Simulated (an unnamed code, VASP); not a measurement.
# Two plane-wave programs on TlBr

INCAR

```
SYSTEM = TlBr
ALGO = Normal
EDIFF = 1E-7
ENCUT = 520
GGA = PE
ISIF = 2
ISMEAR = -1
LASPH = .True.
LCHARG = .False.
LREAL = .False.
LWAVE = .False.
NBANDS = 17
NELM = 80
PREC = Accurate
SIGMA = 0.05
```

The input KPOINTS:

```
k-points
0
Gamma
  7 7 7
  0 0 0
```

Contents of POSCAR:

```
TlBr
1.0
    0.0000000000      3.3641751354      3.3641751354
    3.3641751354      0.0000000000      3.3641751354
    3.3641751354      3.3641751354      0.0000000000
Tl Br
1 1
Direct
    0.0000000000      0.0000000000      0.0000000000
    0.5000000000      0.5000000000      0.5000000000
```

Contents of input.yaml:

```yaml
crystal:
  lattice:
    - [0.0, 3.3641751354, 3.3641751354]
    - [3.3641751354, 0.0, 3.3641751354]
    - [3.3641751354, 3.3641751354, 0.0]
  atoms:
    - { symbol: Tl, position: [0.0, 0.0, 0.0] }
    - { symbol: Br, position: [0.5, 0.5, 0.5] }
hamiltonian:
  xc: pbe
  pseudopotentials: { kind: paw }
kpoints:
  mp_grid: { grid: [7, 7, 7] }
scf:
  occupations: { method: fermi_dirac, width: 0.05 }
output:
  forces: true
  stress: true
  eigenvalues: true
```

Change from the starting cell: volume scaled by 1.02.

Alike in both runs: task single point; functional PBE; k mesh 7 × 7 × 7; occupations fermi-dirac, width 0.05 eV; no spin polarisation.

```csv
,VASP,unnamed code
version,VASP 6.6.1,unnamed code
potentials or method,"VASP PAW PBE potentials, release 64 (Tl_d, Br)",unnamed-code PAW
plane-wave cutoff (eV),520,420
valence electrons in the cell,20,20
```

|  | VASP | unnamed code | unnamed code less VASP |
| --- | --- | --- | --- |
| gap on the k mesh at the Fermi level (eV) | 2.49 | 2.49 | -0.006 |
| least direct gap on the mesh (eV) | 2.49 | 2.49 | -0.006 |
| pressure (GPa) | 0.3 | 0.3 | +0.03 |

The functional is the same, so the differences come from potentials, cutoffs and numerics.

Caveats: spin-orbit coupling is left out, which as a rule narrows the gap of such compounds by several tenths of an eV; an odd mesh through Γ misses points on the zone boundary, where band edges often lie (VASP); odd divisions of the mesh miss points on the zone boundary, where band edges often lie, so the gap on the mesh can be too wide (unnamed code).

Run times:

|  | VASP | unnamed code |
| --- | --- | --- |
| wall time | not given | 0.92 s |
| run on | 1 core | 2 threads |
| processor | Intel Xeon 6975P-C (Granite Rapids) | Arm Neoverse V1 |
| launch command | `mpirun -np 1 vasp_std > vasp.out` | `dft run input.yaml --threads 2 --pin off --max-ram 5120MiB --backend cpu --events-out ev --progress --plain --runs-dir out` |

Each run was timed once on a host shared with other jobs, which can slow it. A time includes anything else that the run computed. The unnamed code was a development build.
